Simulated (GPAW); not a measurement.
# SiC (Moissanite) (P6_3mc) in GPAW: settings compared

Aim: see how the results for SiC (Moissanite) move with the level of theory and the settings. Levels: PBE, RPBE+D3(BJ). Tasks: single point, relaxation of cell and atoms.

Program: GPAW 26.7.0. These are calculated values, not measurements. Logs are shortened: lines on timing, memory, paths and dates and some standing lists are left out, and cuts for length are marked. The log counts tension as positive stress, the text compression.

**1. The crystal as given**

The structure is hexagonal, space group P6_3mc (No. 186). The conventional cell has a = 3.076 Å, b = 3.076 Å, c = 5.048 Å, α = 90.00°, β = 90.00°, γ = 120.00°. Si (site symmetry 3m) has 4 C at 1.87 to 1.94 Å as nearest neighbours. C (site symmetry 3m) has 4 Si at 1.87 to 1.94 Å as nearest neighbours.

**2. Single point, PBE**

Contents of run.py:

```python
from ase import Atoms
from ase.dft.bandgap import bandgap
from ase.io import write
from ase.units import GPa
from gpaw import GPAW, PW

atoms = Atoms(['Si', 'Si', 'C', 'C'],
              cell=[[3.076, 0.0, 0.0],
                    [-1.538, 2.663894142, 0.0],
                    [0.0, 0.0, 5.048]],
              scaled_positions=[[0.6666666667, 0.3333333333, 0.5],
                                [0.3333333333, 0.6666666667, 0.0],
                                [0.6666666667, 0.3333333333, 0.885],
                                [0.3333333333, 0.6666666667, 0.385]],
              pbc=True)

calc = GPAW(mode=PW(600),
            xc='PBE',
            kpts={'size': (8, 8, 4), 'gamma': True},
            occupations={'name': 'fermi-dirac', 'width': 0.05},
            nbands=18,
            maxiter=120,
            txt='gpaw.txt')
atoms.calc = calc
energy = atoms.get_potential_energy()
forces = atoms.get_forces()
stress = atoms.get_stress()
calc.write('gs.gpw')
write('result.traj', atoms)
print(f'Energy: {energy:.6f} eV')
print('Forces (eV/A):')
print(forces.round(4))
print('Stress (GPa):', (stress / GPa).round(3))
print('Fermi level:', round(calc.get_fermi_level(), 4), 'eV')
print(f'Gap: {bandgap(calc)[0]:.4f} eV, direct: {bandgap(calc, direct=True)[0]:.4f} eV')
```

Potentials or basis: GPAW PAW data sets (gpaw-data 1.2.1), pw.

Launch:

```bash
> OMP_NUM_THREADS=1 python run.py
```

gpaw.txt:

```text
__  _  _
 | _ |_)|_||  |
 |__||  | ||/\| - 26.7.0

Input parameters:
  mode=PW(ecut=600.0),
  kpts=MonkhorstPack(size=(8, 8, 4), gamma=True),
  maxiter=120,
  nbands=18,
  occupations=Occupations(name='fermi-dirac', width=0.05),
  xc=XC(name='PBE')

Diagonalizing LCAO Hamiltonian
Converting LCAO to pw mode

           C

           Si
        C

        Si

Atoms  # Å, Bohr magnetons
|   | symbol |         x |        y |        z |    initial magnetic moments |
|---|--------|-----------|----------|----------|-----------------------------|
| 0 |     Si |  1.538000 | 0.887965 | 2.524000 | ( 0.0000,  0.0000,  0.0000) |
| 1 |     Si | -0.000000 | 1.775929 | 0.000000 | ( 0.0000,  0.0000,  0.0000) |
| 2 |      C |  1.538000 | 0.887965 | 4.467480 | ( 0.0000,  0.0000,  0.0000) |
| 3 |      C | -0.000000 | 1.775929 | 1.943480 | ( 0.0000,  0.0000,  0.0000) |

Unit cell  # Å
| periodic |         x |        y |        z |  lengths |     angles |
|----------|-----------|----------|----------|----------|------------|
|      yes |  3.076000 | 0.000000 | 0.000000 | 3.076000 |  90.000000 |
|      yes | -1.538000 | 2.663894 | 0.000000 | 3.076000 |  90.000000 |
|      yes |  0.000000 | 0.000000 | 5.048000 | 5.048000 | 120.000000 |

Number of symmetries: 6
Symmetry operations  # r_c * U_cc + t_c -> r_c
|   | kind |            matrix            |
|---|------|------------------------------|
| 0 |  σ   |  1, 1, 0,  0,-1, 0,  0, 0, 1 |
| 1 |  E   |  1, 0, 0,  0, 1, 0,  0, 0, 1 |
| 2 |  C3  |  0, 1, 0, -1,-1, 0,  0, 0, 1 |
| 3 |  σ   |  0,-1, 0, -1, 0, 0,  0, 0, 1 |
| 4 |  σ   | -1, 0, 0,  1, 1, 0,  0, 0, 1 |
| 5 |  C3  | -1,-1, 0,  1, 0, 0,  0, 0, 1 |

BZ-sampling:
  Number of BZ points: 256
  Number of IBZ points: 35

  Monkhorst-Pack size: [8, 8, 4]
  Monkhorst-Pack shift: [0.0625, 0.0625, 0.125]

K-points  # in reciprocal-cell coordinates
|     |                                coordinates |     weight |
|-----|--------------------------------------------|------------|
|   0 | (  0.00000000,   0.00000000,   0.00000000) | 0.00390625 |
|   1 | (  0.00000000,   0.00000000,   0.25000000) | 0.00781250 |
|   2 | (  0.00000000,   0.00000000,   0.50000000) | 0.00390625 |
|   3 | (  0.12500000,   0.00000000,  -0.25000000) | 0.02343750 |
|   4 | (  0.12500000,   0.00000000,   0.00000000) | 0.02343750 |
|   5 | (  0.12500000,   0.00000000,   0.25000000) | 0.02343750 |
|   6 | (  0.12500000,   0.00000000,   0.50000000) | 0.02343750 |
|   7 | (  0.25000000,  -0.12500000,   0.00000000) | 0.02343750 |
|   8 | (  0.25000000,  -0.12500000,   0.25000000) | 0.04687500 |
|   9 | (  0.25000000,  -0.12500000,   0.50000000) | 0.02343750 |
| ... |                                            |            |
|  34 | (  0.50000000,   0.50000000,   0.50000000) | 0.01171875 |

Plane wave coefficients: 1392
Cutoff: 600.0 eV

Spin-components: 1 (collinear spins)
Bands:           18
Projectors:      20
Spin-degeneracy: 2
Datatype:        complex128

Parallelization:
  kpt:    1
  domain: 1
  band:   1

Density:
  Valence electrons: 16.0
  Components: 1
  Grid points: [18 18 30]
  Charge: 0.0  # |e|

Potential:
  Grid points: [18 18 30]

species:
  Si:
    name:    Silicon
    Z:       14.0
    valence: 4
    core:    10
    charge:  0.0  # [|e|]
    compensation charges:
      type: gauss
      rc: 0.33  # [Å]
      lmax: 2
    cutoffs:
      filter: 1.86  # [Å]
      core: 2.06  # [Å]
    projectors
    | kind |    occ | energy [eV] | rcut [Å] |
    |------|--------|-------------|----------|
    |   3s |  2.000 |     -10.812 |    1.058 |
    |   3p |  2.000 |      -4.081 |    1.058 |
    |    s |        |      16.399 |    1.058 |
    |    p |        |      23.130 |    1.058 |
    |    d |        |       0.000 |    1.058 |

    Using partial waves for Si as LCAO basis

  C:
    name:    Carbon
    Z:       6.0
    valence: 4
    core:    2
    charge:  0.0  # [|e|]
    compensation charges:
      type: gauss
      rc: 0.20  # [Å]
      lmax: 2
    cutoffs:
      filter: 1.14  # [Å]
      core: 1.14  # [Å]
    projectors
    | kind |    occ | energy [eV] | rcut [Å] |
    |------|--------|-------------|----------|
    |   2s |  2.000 |     -13.751 |    0.635 |
    |   2p |  2.000 |      -5.284 |    0.635 |
    |    s |        |      13.461 |    0.635 |
    |    p |        |      21.927 |    0.635 |
    |    d |        |       0.000 |    0.635 |

    Using partial waves for C as LCAO basis

Reference energy: -17827.944731  # eV

eigensolver:
  PPCG
  Converge bands: occupied
  niter=2

density mixing:
  MSR1-Mixer
  Pratt-step length: 0.05
  Maximum mixing coefficient: 0.75
  Old densities: 10
  SVD Regularization: 0.005
  Good broyden scale: 1.0
  Trust region scale: 1.0
  Backstep threshold: 4.0
  History deletion threshold: 6.0
  Fourier metric: weight=20.0, sigma=0.015

occupation numbers:
  Fermi-Dirac:
    width: 0.0500  # eV

poisson solver:
  ecut: 4800.0  # eV

xc functional:
  name: PBE with 2 nearest neighbor stencil

convergence criteria:
- Maximum [total energy] change in last 3 cyles: 0.0005 eV / valence electron
- Maximum integral of absolute [dens]ity change: 0.0001 electrons / valence electron
- Maximum integral of absolute [eigenst]ate change: 4e-08 eV^2 / valence electron
maximum number of iterations: 120

SCF iterations
|iter     | |      energy | eigst |  dens |
|---------|-|-------------|-------|-------|
|iter:   1| |  -33.153988 | -0.14 |       |
|iter:   2| |  -32.400482 | -2.23 | -0.56 |
|iter:   3| |  -29.874549 | -0.87 | -0.61 |
|iter:   4| |  -29.885351 | -2.81 | -1.31 |
|iter:   5| |  -29.891887 | -3.45 | -1.68 |
|iter:   6| |  -29.892018c| -5.36 | -2.67 |
|iter:   7| |  -29.892027c| -6.60 | -3.28 |
|iter:   8| |  -29.892027c| -7.90c| -4.09c|

Converged in 8 steps
Energy contributions relative to reference atoms: (reference = -17827.944731)

Energy contributions:
  Kinetic:          32.742120
  Coulomb:         -27.433953
  Zero:             -0.036791
  External:          0.000000
  Xc:              -35.163402
  Entropy:          -0.000000
  Spinorbit:         0.000000
  ----------------------------
  Free energy:     -29.892027
  Extrapolated:    -29.892027

dipole moment: (0.000033, -0.000022, -8.924793)  # |e|*Ang

Fermi level: 9.992
Eigenvalues  # (at kpt = [0.000, 0.000, 0.000])
| band index |      eig [eV] | occ [0-2] |
|------------|---------------|-----------|
|          0 |        -7.183 |     2.000 |
|          1 |        -3.678 |     2.000 |
|          2 |        -0.152 |     2.000 |
|          3 |         6.992 |     2.000 |
|          4 |         6.992 |     2.000 |
|          5 |         8.277 |     2.000 |
[... 8 lines left out ...]
|         14 |        17.246 |     0.000 |
|         15 |        19.921 |     0.000 |
|        ... |               |           |
|         17 |        19.927 |     0.000 |

Gap: 2.571 eV
Transition (v -> c):
  (s=0, k=0, n=7, [0.00, 0.00, 0.00]) -> (s=0, k=22, n=8, [0.38, 0.38, 0.00])
Direct/indirect transitions are different
Direct gap: 4.070 eV
Transition at: (s=0, k=32, n=7, [0.50, 0.50, 0.00])

Forces  # eV/Ang
|        x |       y |        z |
|----------|---------|----------|
|  0.00000 | 0.00000 |  0.76729 |  # Si   0
| -0.00000 | 0.00000 |  0.77017 |  # Si   1
|  0.00000 | 0.00000 | -0.76789 |  # C    2
|  0.00000 | 0.00000 | -0.77030 |  # C    3

Stress tensor  # eV/Ang^3
|         x |         y |         z |
|-----------|-----------|-----------|
| -0.043026 |  0.000000 |  0.000000 |
|  0.000000 | -0.043026 |  0.000000 |
|  0.000000 |  0.000000 | -0.010949 |

# Writing to gs.gpw (mode='')
```

stdout:

```text
Energy: -29.892027 eV
Forces (eV/A):
[[ 0.      0.      0.7673]
 [-0.      0.      0.7702]
 [ 0.      0.     -0.7679]
 [ 0.      0.     -0.7703]]
Stress (GPa): [-6.894 -6.894 -1.754  0.     0.     0.   ]
Fermi level: 9.9919 eV
Gap: 2.5706 eV, direct: 4.0699 eV
```

Wall time 7 s (1 thread of AMD EPYC 9R45 (Zen 5), shared host); peak memory 0.16 GiB.

What came out:

```
Free energy            : -29.8920 eV
Pressure               : 5.2 GPa
Largest force          : 0.770 eV/Å
Band gap on the k mesh : 2.57 eV, indirect (least direct gap 4.07 eV)
```

Forces on the atoms (eV/Å):
```
Si   0.000  0.000  0.767
Si   0.000  0.000  0.770
C    0.000  0.000 -0.768
C    0.000  0.000 -0.770
```

Levels at points of the mesh, in eV from the valence-band top:
| k point | band 6 | band 7 | band 8 | band 9 | band 10 | band 11 |
| --- | --- | --- | --- | --- | --- | --- |
| (0.00, 0.00, 0.00) | -0.28 | -0.28 | 0.00 | 4.62 | 6.05 | 6.49 |
| (0.00, 0.00, 0.50) | -0.97 | -0.97 | -0.97 | 5.71 | 5.71 | 7.16 |
| (0.50, 0.50, 0.00) | -3.55 | -3.27 | -1.49 | 2.58 | 4.19 | 6.75 |
| (0.50, 0.50, 0.50) | -2.69 | -2.34 | -2.34 | 3.16 | 3.16 | 4.99 |

Caveat: the cutoff is short for stress and forces, so pressures can be off by a GPa or more.

**3. Relaxation of cell and atoms, RPBE+D3(BJ)**

Contents of run.py:

```python
from ase.calculators.mixing import SumCalculator
from ase.filters import FrechetCellFilter
from ase.io import read, write
from ase.optimize import LBFGS
from dftd3.ase import DFTD3
from gpaw import GPAW, PW

atoms = read('SiC.cif')

calc = GPAW(mode=PW(800),
            xc='RPBE',
            kpts={'size': (7, 7, 4), 'gamma': True},
            occupations={'name': 'fermi-dirac', 'width': 0.05},
            nbands=18,
            convergence={'density': 1e-05, 'energy': 1e-05},
            maxiter=150,
            txt='gpaw.txt')
atoms.calc = SumCalculator([calc, DFTD3(method='rpbe', damping='d3bj')])
opt = LBFGS(FrechetCellFilter(atoms), trajectory='relax.traj', logfile='-')
done = opt.run(fmax=0.02, steps=100)
calc.write('gs.gpw')
write('result.traj', atoms)
print('Converged:', done)
print('Cell:', atoms.cell.cellpar().round(4))
print('Volume:', round(atoms.get_volume(), 4))
print(atoms.get_scaled_positions().round(5))
```

Contents of SiC.cif:

```cif
data_SiC
_cell_length_a 3.07600000
_cell_length_b 3.07600000
_cell_length_c 5.04800000
_cell_angle_alpha 90.00000000
_cell_angle_beta 90.00000000
_cell_angle_gamma 120.00000000
_space_group_name_H-M_alt 'P6_3mc'
_space_group_name_Hall 'P 6c -2c'
_space_group_IT_number 186
loop_
_space_group_symop_operation_xyz
'x,y,z'
'x-y,x,z+1/2'
'-y,x-y,z'
'-x,-y,z+1/2'
'-x+y,-x,z'
'y,-x+y,z+1/2'
'y,x,z+1/2'
'x,x-y,z'
'x-y,-y,z+1/2'
'-y,-x,z'
'-x,-x+y,z+1/2'
'-x+y,y,z'
loop_
_atom_site_label
_atom_site_type_symbol
_atom_site_symmetry_multiplicity
_atom_site_Wyckoff_symbol
_atom_site_fract_x
_atom_site_fract_y
_atom_site_fract_z
_atom_site_occupancy
Si1 Si 2 b 0.6666666667 0.3333333333 0.5000000000 1
C1 C 2 b 0.6666666667 0.3333333333 0.8850000000 1
```

Potentials or basis: the program's PAW data sets (release 1.2.1) made for this functional, pw.

Launch:

```bash
> OMP_NUM_THREADS=1 python run.py
```

gpaw.txt:

```text
__  _  _
 | _ |_)|_||  |
 |__||  | ||/\| - 26.7.0

Input parameters:
  mode=PW(ecut=800.0),
  convergence={'density': 1e-05, 'energy': 1e-05},
  kpts=MonkhorstPack(size=(7, 7, 4), gamma=True),
  maxiter=150,
  nbands=18,
  occupations=Occupations(name='fermi-dirac', width=0.05),
  xc=XC(name='RPBE')

Diagonalizing LCAO Hamiltonian
Converting LCAO to pw mode

           C

           Si
        C

        Si

Atoms  # Å, Bohr magnetons
|   | symbol |        x |        y |        z |    initial magnetic moments |
[... 227 lines left out ...]
|  0.00000 | 0.00000 | -0.77580 |  # C    2
|  0.00000 | 0.00000 | -0.77582 |  # C    3

Interpolating wave functions to new cell
[... 726 lines left out ...]
Atoms  # Å, Bohr magnetons
|   | symbol |        x |        y |        z |    initial magnetic moments |
|---|--------|----------|----------|----------|-----------------------------|
| 0 |     Si | 1.505789 | 0.869368 | 2.489974 | ( 0.0000,  0.0000,  0.0000) |
| 1 |     Si | 0.000000 | 1.738736 | 0.022401 | ( 0.0000,  0.0000,  0.0000) |
| 2 |      C | 1.505789 | 0.869368 | 4.345203 | ( 0.0000,  0.0000,  0.0000) |
| 3 |      C | 0.000000 | 1.738736 | 1.877634 | ( 0.0000,  0.0000,  0.0000) |

Unit cell  # Å
| periodic |         x |        y |         z |  lengths |     angles |
|----------|-----------|----------|-----------|----------|------------|
|      yes |  3.011579 | 0.000000 | -0.000000 | 3.011579 |  90.000000 |
|      yes | -1.505789 | 2.608104 | -0.000000 | 3.011579 |  90.000000 |
|      yes | -0.000000 | 0.000000 |  4.935142 | 4.935142 | 120.000000 |

Number of symmetries: 6
Symmetry operations  # r_c * U_cc + t_c -> r_c
|   | kind |            matrix            |
|---|------|------------------------------|
| 0 |  σ   |  1, 1, 0,  0,-1, 0,  0, 0, 1 |
| 1 |  E   |  1, 0, 0,  0, 1, 0,  0, 0, 1 |
| 2 |  C3  |  0, 1, 0, -1,-1, 0,  0, 0, 1 |
| 3 |  σ   |  0,-1, 0, -1, 0, 0,  0, 0, 1 |
| 4 |  σ   | -1, 0, 0,  1, 1, 0,  0, 0, 1 |
| 5 |  C3  | -1,-1, 0,  1, 0, 0,  0, 0, 1 |
[... 191 lines left out ...]
Stress tensor  # eV/Ang^3
|         x |         y |         z |
|-----------|-----------|-----------|
| -0.158048 |  0.000000 |  0.000000 |
|  0.000000 | -0.158048 |  0.000000 |
|  0.000000 |  0.000000 | -0.159397 |

Forces  # eV/Ang
|       x |        y |        z |
|---------|----------|----------|
| 0.00000 |  0.00000 |  0.00475 |  # Si   0
| 0.00000 |  0.00000 |  0.00490 |  # Si   1
| 0.00000 | -0.00000 | -0.00471 |  # C    2
| 0.00000 |  0.00000 | -0.00481 |  # C    3

# Writing to gs.gpw (mode='')
```

Run time: 28 s. Hardware: 1 thread of AMD EPYC 9R45 (Zen 5), shared host; peak memory 0.24 GiB.

What came out:

* Free energy: -32.9982 eV
* Relaxed volume: 9.69 Å³/atom
* Relaxed cell: a = 3.012 Å, b = 3.012 Å, c = 4.935 Å, α = 90.00°, β = 90.00°, γ = 120.00°
* Space group after relaxing (to 0.05 Å): P6_3mc (No. 186)
* Energy gained by relaxing: 38.3 meV/atom
* Ionic steps: 5
* Pressure after relaxing: 0.1 GPa
* Band gap on the k mesh: 2.52 eV, indirect (least direct gap 4.18 eV)
* Dispersion energy per atom: -1.232 eV

The path:
```tsv
step	energy change (eV)	largest force (eV/Å)	pressure (GPa)	volume (Å³)
1	0.0000	0.7674	-13.87	41.36
2	-0.0589	0.4201	-12.20	40.97
3	-0.1247	0.5399	-5.52	39.70
4	-0.1394	0.3230	-4.38	39.50
5	-0.1533	0.0012	0.15	38.76
```

Final structure:
```cif
data_structure
_symmetry_space_group_name_H-M 'P 1'
_symmetry_Int_Tables_number 1
_cell_length_a 3.0116
_cell_length_b 3.0116
_cell_length_c 4.9351
_cell_angle_alpha 90.000
_cell_angle_beta 90.000
_cell_angle_gamma 120.000
_cell_volume 38.76
loop_
_atom_site_label
_atom_site_type_symbol
_atom_site_fract_x
_atom_site_fract_y
_atom_site_fract_z
_atom_site_occupancy
Si1 Si 0.66667 0.33333 0.50454 1
Si2 Si 0.33333 0.66667 0.00454 1
C1 C 0.66667 0.33333 0.88046 1
C2 C 0.33333 0.66667 0.38046 1
```

Levels at points of the mesh, in eV from the valence-band top:
| k point | band 4 | band 5 | band 6 | band 7 | band 8 | band 9 | band 10 | band 11 | band 12 | band 13 |
| --- | --- | --- | --- | --- | --- | --- | --- | --- | --- | --- |
| (0.00, 0.00, 0.00) | -1.36 | -1.36 | -0.10 | 0.00 | 0.00 | 5.37 | 6.95 | 7.07 | 7.07 | 8.36 |
| (0.00, 0.00, 0.50) | -4.57 | -0.73 | -0.73 | -0.73 | -0.73 | 6.48 | 6.48 | 7.72 | 7.72 | 7.72 |

Caveat: the real-space grid changes only in steps as the cell moves; an odd mesh through Γ misses points on the zone boundary, where band edges often lie.
